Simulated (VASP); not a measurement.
KI:

```
CELL_PARAMETERS angstrom
4.29120 0.00000 0.00000
0.00000 4.29120 0.00000
0.00000 0.00000 4.29120
ATOMIC_POSITIONS crystal
I 0.50000 0.50000 0.50000
K 0.00000 0.00000 0.00000
```

Measurements of this composition are mostly on another form, of space group No. 225.

```yaml
Program: VASP 6.6.1
Task: single point
Functional: PBE
Potentials_or_basis: VASP PAW PBE potentials, release 64 (I, K_sv)
Cutoff: 520 eV
k_mesh: 6 × 6 × 6
Occupations: fermi-dirac, width 0.05 eV
Spin: no spin polarisation
```

On this cell: pressure 0.5 GPa; largest force zero by symmetry; band gap on the k mesh 3.33 eV, indirect (least direct gap 3.69 eV).

The same run follows on a disturbed copy (atoms moved at random, drawn with an rms of 0.05 Å):

```xyz
2
Lattice="4.2912 0.0000 0.0000 0.0000 4.2912 0.0000 0.0000 0.0000 4.2912" Properties=species:S:1:pos:R:3 pbc="T T T"
I     2.1775    2.0889    2.1142
K     0.0077    0.0297    0.0412
```

Task: What changes?

Result: The energy moves by +1.9 meV/atom; pressure 0.6 GPa; largest force 0.068 eV/Å; band gap on the k mesh 3.34 eV, indirect (least direct gap 3.69 eV).

Forces on the atoms (eV/Å):
```
I   -0.015  0.051  0.043
K    0.015 -0.051 -0.043
```

Caveats: spin-orbit coupling is left out, which moves the levels of the heavy elements.

A k mesh can miss the band edges.

Timing: of two timed runs behind this (PBE single point; inputs of 2 atoms), the shorter took 9.1 s of wall time and the longer 30 s, on one MPI rank of Intel Xeon 6975P-C (Granite Rapids). Launch command: `mpirun -np 1 vasp_std > vasp.out`. The hosts were shared with other jobs, which can slow a run.
